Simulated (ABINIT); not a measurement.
Crystal: NbB2.

```
CELL_PARAMETERS angstrom
3.08600 0.00000 0.00000
-1.54300 2.67255 0.00000
0.00000 0.00000 3.30600
ATOMIC_POSITIONS crystal
Nb 0.00000 0.00000 0.00000
B 0.66667 0.33333 0.50000
B 0.33333 0.66667 0.50000
```

Base run:

```yaml
Program: ABINIT 10.8.3 (patched build)
Functional: revPBE
Potentials_or_basis: JTH PAW PBE v2.0
Cutoff: 435 eV
k_mesh: 10 × 10 × 8
Occupations: fermi-dirac, width 0.05 eV
Spin: spin-orbit coupling, no magnetisation
```

Its results: band gap on the k mesh none (metal or under the smearing width); pressure 8.8 GPa.

Problem. The run is repeated on the same cell with these changes: functional from revPBE to SOGGA. What comes out?

Solution. Band gap on the k mesh none (metal or under the smearing width); pressure -1.6 GPa.

SOGGA binds more tightly than revPBE, so the same cell stands under less pressure.

Caveats: the PAW data sets were made with another functional, which shifts forces and pressure a little; the atomic spheres overlap.

Wall time of the runs with 3 atoms in the input: revPBE band structure with spin-orbit coupling, 4.9 min; SOGGA band structure with spin-orbit coupling, 6 min. They ran on one thread of Intel Xeon at 2.5 GHz (Skylake/Cascade Lake). Each time covers all that its run computed. The hosts were shared with other jobs.
